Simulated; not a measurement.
# GaAs (F-43m): further runs, part 2 of 2

Earlier steps stand in the parts before.

### 3 Electron localisation function, r2SCAN, spin-orbit coupling, no magnetisation

input.yaml

```yaml
crystal:
  lattice: { a: 5.6537, b: 5.6537, c: 5.6537, alpha: 90.0, beta: 90.0, gamma: 90.0 }
  space_group: 216
  reduce_to_primitive: true
  atoms:
    - { symbol: As, wyckoff: "4c", position: [0.25, 0.25, 0.25] }
    - { symbol: Ga, wyckoff: "4a", position: [0.0, 0.0, 0.0] }
hamiltonian:
  xc: r2scan
  pseudopotentials: { kind: paw_fr }
magnetization:
  noncollinear: true
  spin_orbit: true
kpoints:
  mp_grid: { grid: [8, 8, 8] }
scf:
  occupations: { method: fixed }
output:
  forces: true
  stress: true
  eigenvalues: true
  write_density: true
  write_potential: true
  elf: true
  volumetric_format: npy
```

Potentials or basis: built-in PAW.

Started as:

```console
$ dft run input.yaml --threads 1 --pin off --max-ram 2560MiB --backend cpu --events-out ev --progress --plain --runs-dir out
```

It took 32 s on 1 thread of Arm Neoverse V1, shared host; peak memory 0.6 GiB.

Results (log left out):

```
Free energy            : -8650.2777 eV
Pressure               : 0.5 GPa
Band gap on the k mesh : 0.91 eV, direct
```

Levels at points of the mesh, in eV from the valence-band top:
```
             k point  band 25  band 26  band 27  band 28  band 29  band 30  band 31  band 32
  (0.00, 0.00, 0.00)     0.00     0.00     0.00     0.00     0.91     0.91     3.82     3.82
 (0.00, 0.00, -0.50)    -1.40    -1.40    -1.19    -1.19     1.27     1.27     4.85     4.85
(0.00, -0.50, -0.50)    -2.93    -2.93    -2.84    -2.84     1.66     1.66     1.85     1.85
```

Caveat: the PAW data sets come from PBE, with cores solved anew for the run's functional, which leaves a small shift of forces and pressure.

### 4 Electron localisation function, r2SCAN, spin-orbit coupling, no magnetisation

input.yaml

```yaml
crystal:
  lattice:
    - [0.0, 2.82685, 2.82685]
    - [2.82685, 0.0, 2.82685]
    - [2.82685, 2.82685, 0.0]
  atoms:
    - { symbol: As, position: [0.75, 0.75, 0.75] }
    - { symbol: Ga, position: [0.0, 0.0, 0.0] }
hamiltonian:
  xc: r2scan
  pseudopotentials: { kind: paw_fr }
magnetization:
  noncollinear: true
  spin_orbit: true
kpoints:
  mp_grid: { grid: [8, 8, 8] }
scf:
  occupations: { method: fixed }
output:
  forces: true
  stress: true
  eigenvalues: true
  write_density: true
  write_potential: true
  elf: true
  volumetric_format: npy
```

Started as:

```console
$ dft run input.yaml --threads 1 --pin off --max-ram 2560MiB --backend cpu --events-out ev --progress --plain --runs-dir out
```

Wall time 33 s (1 thread of Arm Neoverse V1, shared host); peak memory 0.6 GiB.

It converged, with:

- Free energy: -8650.2777 eV
- Pressure: 0.5 GPa
- Band gap on the k mesh: 0.91 eV, direct

Levels at points of the mesh, in eV from the valence-band top:
| k point | band 25 | band 26 | band 27 | band 28 | band 29 | band 30 | band 31 | band 32 |
| --- | --- | --- | --- | --- | --- | --- | --- | --- |
| (0.00, 0.00, 0.00) | 0.00 | 0.00 | 0.00 | 0.00 | 0.91 | 0.91 | 3.82 | 3.82 |
| (0.00, 0.00, -0.50) | -1.40 | -1.40 | -1.19 | -1.19 | 1.27 | 1.27 | 4.85 | 4.85 |
| (0.00, -0.50, -0.50) | -2.93 | -2.93 | -2.84 | -2.84 | 1.66 | 1.66 | 1.85 | 1.85 |

Caveat: the PAW data sets come from PBE, with cores solved anew for the run's functional, which leaves a small shift of forces and pressure.

### 5 Single point, HISS

input.yaml

```yaml
crystal:
  lattice:
    - [0.0, 2.82685, 2.82685]
    - [2.82685, 0.0, 2.82685]
    - [2.82685, 2.82685, 0.0]
  atoms:
    - { symbol: As, position_ang: [4.240275, 4.240275, 4.240275] }
    - { symbol: Ga, position_ang: [0.0, 0.0, 0.0] }
hamiltonian:
  xc: hiss
  pseudopotentials: { kind: nc, source: spms }
kpoints:
  mp_grid: { grid: [5, 5, 5] }
scf:
  occupations: { method: gaussian, width: 0.025 }
  exx: { singularity: none }
output:
  forces: true
  stress: true
  eigenvalues: true
  write_density: true
  write_potential: true
  elf: true
  volumetric_format: npy
```

Potentials or basis: SPMS NC.

Started as:

```console
$ dft run input.yaml --threads 1 --pin off --max-ram 2560MiB --backend cpu --events-out ev --progress --plain --runs-dir out
```

The program printed:

```text
Warning: output.stress: scf.convergence.dr2_threshold = 1e-7 eV (the SCF's general default) is looser than the 2e-10 eV advised for a printed stress (1e-10 eV for each atom of the cell: 2). What an SCF threshold leaves in a stress goes as its square root, and in the free energy as the threshold itself, and one threshold admits the most on a small cell: of the crystals measured, under no hybrid functional and no lock of the moments, on runs that ended without the residual-converged pass, on stresses that held no estimate of that error, the worst erred by over 100 MPa in a component at 1e-7 eV an atom and by under 5 at 1e-10. Set scf.convergence.dr2_threshold to 2e-10 eV or tighter. The threshold is an SCF's pass mark: one that does not reach it within its budget of iterations ends unconverged, or closes short of it on a stop that the run arms, and scf.convergence.dr2_threshold's page says what that costs each kind of run
Warning: output.stress: scf.exx.energy_threshold = 1e-6 eV is looser than the 2e-8 eV advised for a stress under a hybrid functional (1e-8 eV for each atom of the cell: 2). Every SCF of the exchange loop can meet its threshold on dr2 while the loop round them stops early: no threshold on dr2 bounds what that leaves in the stress. Set scf.exx.energy_threshold to 2e-8 eV or tighter. The threshold is the loop's pass mark: a loop that does not reach it within its budget of cycles ends unconverged, and scf.exx.energy_threshold's page has the law
Warning: RAYON_NUM_THREADS=1 ignored (pool sized by the plan → 1); use --threads N
Engine: dft, aarch64-unknown-linux-gnu
Pseudopotentials: kind: nc
Pseudopotential: As, nc, valence charge 15, recommended cutoff 816.3415873796399 eV (normal), As.nc.paw
Pseudopotential: Ga, nc, valence charge 13, recommended cutoff 925.187132363592 eV (normal), Ga.nc.paw
Functional definition: HISS
  parameter a = 0.6
  parameter omega_sr = 0.84/bohr
  parameter omega_lr = 0.20/bohr
  exchange = wpbe_x - a*(pbe_x_sr(omega_lr) - pbe_x_sr(omega_sr)) + a*(exact_x_sr(omega_lr) - exact_x_sr(omega_sr))
  correlation = pbe_c
Crystal: 2 atoms, lattice volume = 45.179 Å³
Basis set: ecut = 925.187132363592 eV, 2891 PW (Γ), exchange–correlation on 80×80×80 points (8 copies of the dense FFT grid, shifted against one another)
[... 53 lines left out ...]
  E_local      = -3332.586733  (includes V_loc(G=0)·N_el)
  E_nonlocal   = -2196.658394
  E_hartree    = 1382.416801
  E_xc         = -909.520475
  E_vxc        = -634.655425  (∫ρ·V_xc dr)
  E_exx        = -94.211959  (= α·E_x^exact, valence–valence)
  E_ewald      = -2698.727786
  E_smearing   = -0.000000  (= −TS)
  E_closure    = 0.000002  (closes the sum)
  Σ components = -4609.865078   (vs F -4609.865078, Δ=0.00e0)
--- Forces (eV/Å), atoms counted from 1 ---
  atom   1  As     0.00000000    -0.00000000     0.00000000
  atom   2  Ga    -0.00000000     0.00000000     0.00000000
  max |Σ_I F_I| component: 1.02e-16 eV/Å
--- Stress (GPa, compression-positive) ---
       -4.557067      -0.000000      -0.000000
        0.000000      -4.557067       0.000000
        0.000000       0.000000      -4.557067
  P = ⅓ Tr σ = -4.5571 GPa (-45.571 kbar)
--- Band table (eV; the first three rows and the last of 10) ---
  k-point 0: bands = ["-28.4565", "-28.4565", "-28.4565", "-28.4369", "-28.4369", "-8.3485", "-8.3485", "-8.3485", "-8.2396", "-8.2396", "-6.3448", "8.3541", "8.3541", "8.3541", "10.4140", "13.3598", "13.3598", "13.3598"]
  k-point 1: bands = ["-28.4564", "-28.4561", "-28.4561", "-28.4368", "-28.4368", "-8.3938", "-8.3376", "-8.3376", "-8.2399", "-8.2399", "-5.7793", "4.9509", "7.8029", "7.8029", "11.3018", "14.1282", "14.1282", "14.9049"]
  k-point 2: bands = ["-28.4563", "-28.4554", "-28.4554", "-28.4366", "-28.4366", "-8.4518", "-8.3236", "-8.3236", "-8.2368", "-8.2368", "-4.4841", "1.5539", "7.1516", "7.1516", "10.7666", "14.4401", "14.4401", "17.5669"]
  k-point 9: bands = ["-28.4566", "-28.4552", "-28.4542", "-28.4371", "-28.4360", "-8.4801", "-8.3052", "-8.2946", "-8.2533", "-8.2349", "-3.5194", "1.3075", "4.4111", "5.4326", "13.5635", "13.9994", "14.8877", "18.2796"]
```

It took 85 s on 1 thread of Arm Neoverse V1, shared host; peak memory 1.1 GiB.

What came out:

| Item | Value |
| --- | --- |
| Free energy | -4609.8651 eV |
| Pressure | -4.6 GPa |
| Band gap on the k mesh | 2.06 eV, direct |

Caveat: odd divisions of the mesh miss points on the zone boundary, where band edges often lie, so the gap on the mesh can be too wide; the potentials were made for another functional, which shifts forces and pressure; the thresholds are loose for stress.

### 6 Overview

```tsv
task	level	potentials or basis	spin	k mesh	cutoff (eV)	smearing	other keys	gap on the mesh (eV)	pressure (GPa)
electron localisation function	r2SCANh	built-in PAW	off	5 × 5 × 5	600	fermi-dirac 0.025 eV	scf.lower_state_search = light; basis.ecutwfc = 600 eV	1.52	0.1
electron localisation function	r2SCAN	built-in PAW	SOC, no magnetisation	8 × 8 × 8	500	fixed	-	0.91	0.5
single point	HISS	SPMS NC	off	5 × 5 × 5	925	gaussian 0.025 eV	-	2.06	-4.6
```

Alike in all rows: cell as given.

Caveats: odd divisions of the mesh miss points on the zone boundary, where band edges often lie, so the gap on the mesh can be too wide (some runs); the PAW data sets come from PBE, with cores solved anew for the run's functional, which leaves a small shift of forces and pressure (some runs); the thresholds are loose for stress (some runs); the potentials were made for another functional, which shifts forces and pressure (some runs).

Total energies depend on the potentials used, so only differences within one code and one set of settings carry meaning.

### 7 Comparison with measurements

Step 3. Against the measured gap of GaAs, 1.418 eV (direct; 300 K; “Evidence of valence band perturbations in GaAsN/GaAs(001): A combined variable-angle spectroscopic ellipsometry and modulated photoreflectance investigation”, 2008, arxiv:0805.2212), the calculated 0.91 eV is off by -0.51 eV. 3 values of this kind are on record (1.412 to 1.51 eV); this one was drawn at random among those near their median, those with a stated uncertainty first. The value is that of r2SCAN on a finite k mesh, which can miss the band edges, without temperature or zero-point motion.

Step 4. Measured gap of GaAs: 1.418 eV (direct; 300 K; “Evidence of valence band perturbations in GaAsN/GaAs(001): A combined variable-angle spectroscopic ellipsometry and modulated photoreflectance investigation”, 2008, arxiv:0805.2212). This calculation gives 0.91 eV (-0.51 eV). 3 values of this kind are on record (1.412 to 1.51 eV); this one was drawn at random among those near their median, those with a stated uncertainty first. The value is that of r2SCAN on a finite k mesh, which can miss the band edges, without temperature or zero-point motion.

Step 5. The gap isn't set beside the deposited one, since this odd mesh misses points on the zone boundary.
